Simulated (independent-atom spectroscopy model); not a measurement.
Simulated microprobe data: single-scattering Monte Carlo (8000 tracks, Dirac elastic cross sections, Joy-Luo stopping), k-ratios against notional pure-element standards, absorption on the way out, no fluorescence or Coster-Kronig feeding. H to Be give no line.

Question: At 10 keV and take-off angle 52.5° a compound of density 4.559 g/cm³ gives the k-ratios K Kα 0.287, P Kα 0.119, Au Mα 0.562. It holds only these elements. What is its simplest formula?

Answer: The composition follows by iterating the matrix correction: K₂PAu, with mass fractions K 25.5 %, P 10.1 %, Au 64.4 %. The matrix corrections, mass fraction over k-ratio, are K 0.89, P 0.85, Au 1.15; the escaping fractions of the generated X-rays are K 0.89, P 0.91, Au 0.92.

Run: 0.29 s of CPU time on 1 thread of Intel(R) Xeon(R) Processor @ 2.60GHz (shared host), peak memory 0.87 GiB. The time includes the standards where they had not yet been cached.
